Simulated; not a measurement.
# CrAgS2 (R3m): settings compared, part 2 of 2

Earlier steps stand in the parts before.

## 3. Projected density of states, r2SCAN, collinear spin, ferromagnetic start

The input, input.yaml:

```yaml
crystal:
  lattice:
    - [1.7487, 1.0096124157, 6.827]
    - [-1.7487, 1.0096124157, 6.827]
    - [0.0, -2.0192248315, 6.827]
  atoms:
    - { symbol: Ag, position: [0.844, 0.844, 0.844] }
    - { symbol: Cr, position: [0.0, 0.0, 0.0], spin: 3.0 }
    - { symbol: S, position: [0.2659, 0.2659, 0.2659] }
    - { symbol: S, position: [0.7287, 0.7287, 0.7287] }
hamiltonian:
  xc: r2scan
  pseudopotentials: { kind: paw }
magnetization:
  spin_polarized: true
kpoints:
  mp_grid: { grid: [9, 9, 9] }
scf:
  occupations: { method: fermi_dirac, width: 0.05 }
  n_extra_bands: 10
output:
  forces: true
  stress: true
  eigenvalues: true
  dos: { projected: true, de: 0.05, nscf_kmesh: { grid: [14, 14, 14] } }
```

Potentials or basis: built-in PAW.

Launch:

```sh
> dft run input.yaml --threads 2 --pin off --max-ram 5120MiB --backend cpu --events-out ev --progress --plain --runs-dir out
```

What it wrote:

```text
Warning: RAYON_NUM_THREADS=2 ignored (pool sized by the plan → 2); use --threads N
basis.fft_grid_basis auto: the FFT boxes are laid along the combinations [[1, 0, -1], [0, 1, -1], [0, 0, 1]] of the cell's own vectors, 3.497, 3.497 and 7.119 Å long. The dense box has 27×27×54 points. Along the cell's own vectors, as sized, it would have 54×54×54, 4.00 times as many. Of the 6 symmetry operations that the crystal satisfies within crystal.symmetry.tolerance (time reversal apart; of a slab, those that keep its plane) the dense box along the cell's own vectors carries 6, and the one as laid loses 4 of those. basis.fft_grid_basis: typed keeps the cell's own vectors: state it where this run's energies or levels are differenced outside the engine with another run's, or held beside a run that keeps those vectors.
[... 96 lines left out ...]
  k-point 1 ↑: bands = ["-83.6466", "-65.7058", "-46.3464", "-46.2646", "-46.2637", "-35.8897", "-35.8859", "-35.8835", "-4.4735", "-3.1000", "3.6784", "5.3275", "5.8153", "5.9175", "6.0564", "6.2519", "6.4508", "6.6976", "8.0741", "8.1569", "8.3556", "9.0580", "9.5007", "9.9344", "12.0075", "12.4431", "13.0912", "16.8635", "18.2571", "18.7550", "19.1453", "19.4265", "20.6476"]
  k-point 2 ↑: bands = ["-83.6464", "-65.7052", "-46.3460", "-46.2678", "-46.2645", "-35.8941", "-35.8884", "-35.8855", "-4.1024", "-2.9851", "4.0566", "5.2091", "5.4105", "5.8602", "5.8738", "6.3274", "6.3629", "6.8715", "7.3455", "7.9083", "8.2958", "9.0598", "9.4225", "9.8257", "11.4354", "12.2870", "13.8817", "16.8446", "17.6893", "18.8019", "19.3396", "20.0817", "20.3922"]
  k-point 84 ↓: bands = ["-83.6497", "-61.9266", "-46.3436", "-46.2713", "-46.2704", "-32.1123", "-32.0446", "-32.0415", "-4.3428", "-3.3718", "4.3660", "5.6667", "5.8571", "6.0385", "6.2384", "6.2862", "6.6125", "7.7409", "7.8624", "8.7913", "9.1945", "12.1410", "12.4169", "12.9121", "13.3717", "13.9679", "14.8331", "16.7752", "18.0246", "19.1064", "19.8186", "20.1881", "21.2151"]
```

dos.tsv:

```text
# E-E_F[eV]	g_bin_mean(E)[states/eV]	N(E)	g_bin_mean_up(E)	g_bin_mean_dn(E)	N_up(E)	N_dn(E)
# format = dft-dos/2
# fermi_ev = 10.540323
# fermi_mp_grid = 14 14 14
# fermi_mp_shift = 0 0 0
# nscf_kmesh_grid = 14 14 14
# nscf_kmesh_shift = 0 0 0
# g_bin_mean(E): the states in a bin one row spacing wide, centred on E, divided by that spacing. States that the method places at a single energy (under output.dos.method: tetrahedron, those of a tetrahedron whose four corners have one energy) are counted whole in the row whose bin holds that energy (on the edge of two bins, in the lower row). The sum of g_bin_mean over a run of rows, times the row spacing, is the number of states from half a spacing under the first of them to half a spacing over the last (a plain sum, not the trapezoid rule).
-94.690054	0.000000e0	0.000000e0	0.000000e0	0.000000e0	0.000000e0	0.000000e0
-94.640054	0.000000e0	0.000000e0	0.000000e0	0.000000e0	0.000000e0	0.000000e0
-94.590054	0.000000e0	0.000000e0	0.000000e0	0.000000e0	0.000000e0	0.000000e0
-94.540054	0.000000e0	0.000000e0	0.000000e0	0.000000e0	0.000000e0	0.000000e0
-94.490054	0.000000e0	0.000000e0	0.000000e0	0.000000e0	0.000000e0	0.000000e0
-94.440054	0.000000e0	0.000000e0	0.000000e0	0.000000e0	0.000000e0	0.000000e0
[... 2120 lines left out ...]
11.609946	0.000000e0	6.600000e1	0.000000e0	0.000000e0	3.300000e1	3.300000e1
11.659946	0.000000e0	6.600000e1	0.000000e0	0.000000e0	3.300000e1	3.300000e1
```

Wall time 2.7 min (2 threads of Arm Neoverse V1, shared host); peak memory 1.1 GiB.

What came out:

```
Free energy            : -12801.1952 eV
Pressure               : 0.8 GPa
Largest force          : 0.411 eV/Å
Band gap on the k mesh : 1.21 eV, indirect (least direct gap 1.47 eV)
Net moment             : 3.00 μB per cell
Absolute moment        : 3.35 μB per cell
Site moments           : Ag +0.00; Cr +2.75; S -0.03, -0.07 μB
```

Forces on the atoms (eV/Å):
```
Ag   0.000  0.000  0.366
Cr   0.000  0.000 -0.100
S    0.000  0.000  0.145
S    0.000  0.000 -0.411
```

Stress tensor (GPa, compression positive):
```
0.83 0.00 0.00
0.00 0.83 0.00
0.00 0.00 0.74
```

States per cell in windows of 0.5 eV (zero at the valence-band top; states under -8 eV left out):
| from (eV) | up | down | S 3p down | S 3p up | Ag 4d down | Ag 4d up | Cr 3d up | Cr 3d down |
| --- | --- | --- | --- | --- | --- | --- | --- | --- |
| -8.0 | 0.00 | 0.00 | 0.00 | 0.00 | 0.00 | 0.00 | 0.00 | 0.00 |
| -7.5 | 0.00 | 0.00 | 0.00 | 0.00 | 0.00 | 0.00 | 0.00 | 0.00 |
| -7.0 | 0.00 | 0.00 | 0.00 | 0.00 | 0.00 | 0.00 | 0.00 | 0.00 |
| -6.5 | 0.18 | 0.01 | 0.00 | 0.11 | 0.00 | 0.03 | 0.02 | 0.00 |
| -6.0 | 0.80 | 0.65 | 0.39 | 0.45 | 0.16 | 0.19 | 0.08 | 0.03 |
| -5.5 | 0.74 | 0.73 | 0.42 | 0.43 | 0.23 | 0.18 | 0.09 | 0.03 |
| -5.0 | 0.96 | 1.04 | 0.50 | 0.41 | 0.42 | 0.38 | 0.13 | 0.06 |
| -4.5 | 1.89 | 1.76 | 0.53 | 0.57 | 1.10 | 1.11 | 0.16 | 0.06 |
| -4.0 | 1.35 | 1.18 | 0.32 | 0.35 | 0.79 | 0.81 | 0.16 | 0.04 |
| -3.5 | 1.26 | 1.55 | 0.39 | 0.19 | 1.05 | 0.87 | 0.17 | 0.07 |
| -3.0 | 1.70 | 0.74 | 0.36 | 0.49 | 0.26 | 0.67 | 0.48 | 0.09 |
| -2.5 | 0.75 | 1.21 | 0.61 | 0.22 | 0.34 | 0.18 | 0.31 | 0.19 |
| -2.0 | 1.20 | 0.75 | 0.39 | 0.38 | 0.23 | 0.22 | 0.52 | 0.08 |
| -1.5 | 1.20 | 0.96 | 0.58 | 0.27 | 0.25 | 0.12 | 0.75 | 0.07 |
| -1.0 | 1.22 | 0.38 | 0.27 | 0.40 | 0.06 | 0.09 | 0.67 | 0.02 |
| -0.5 | 0.71 | 0.07 | 0.06 | 0.40 | 0.01 | 0.05 | 0.23 | 0.00 |
| 0.0 | 0.02 | 0.00 | 0.00 | 0.02 | 0.00 | 0.00 | 0.00 | 0.00 |
| 0.5 | 0.00 | 0.00 | 0.00 | 0.00 | 0.00 | 0.00 | 0.00 | 0.00 |
| 1.0 | 0.11 | 0.00 | 0.00 | 0.02 | 0.00 | 0.00 | 0.06 | 0.00 |
| 1.5 | 0.64 | 0.33 | 0.02 | 0.17 | 0.00 | 0.01 | 0.33 | 0.23 |
| 2.0 | 0.93 | 0.72 | 0.05 | 0.34 | 0.01 | 0.01 | 0.46 | 0.53 |
| 2.5 | 0.33 | 1.01 | 0.08 | 0.15 | 0.01 | 0.01 | 0.15 | 0.76 |
| 3.0 | 0.04 | 1.34 | 0.13 | 0.01 | 0.01 | 0.00 | 0.00 | 1.07 |
| 3.5 | 0.22 | 1.42 | 0.26 | 0.04 | 0.01 | 0.00 | 0.01 | 0.99 |
| 4.0 | 0.42 | 0.34 | 0.08 | 0.10 | 0.00 | 0.01 | 0.02 | 0.17 |
| 4.5 | 0.35 | 0.47 | 0.10 | 0.07 | 0.01 | 0.00 | 0.02 | 0.11 |
| 5.0 | 0.20 | 0.46 | 0.09 | 0.02 | 0.00 | 0.00 | 0.00 | 0.09 |
| 5.5 | 0.23 | 0.20 | 0.02 | 0.02 | 0.00 | 0.00 | 0.01 | 0.02 |
| 6.0 | 0.18 | 0.22 | 0.02 | 0.01 | 0.00 | 0.00 | 0.00 | 0.02 |
| 6.5 | 0.38 | 0.19 | 0.01 | 0.02 | 0.00 | 0.00 | 0.00 | 0.01 |
| 7.0 | 0.65 | 0.34 | 0.01 | 0.03 | 0.00 | 0.00 | 0.01 | 0.01 |
| 7.5 | 0.48 | 0.68 | 0.03 | 0.02 | 0.00 | 0.00 | 0.00 | 0.02 |

Caveat: the magnetic or orbital state may not be the lowest; odd divisions of the mesh miss points on the zone boundary, where band edges often lie, so the gap on the mesh can be too wide; a cell with one magnetic atom can't hold antiferromagnetic order, which such compounds often take; the PAW data sets come from PBE, with cores solved anew for the run's functional, which leaves a small shift of forces and pressure. A k mesh can miss the band edges.
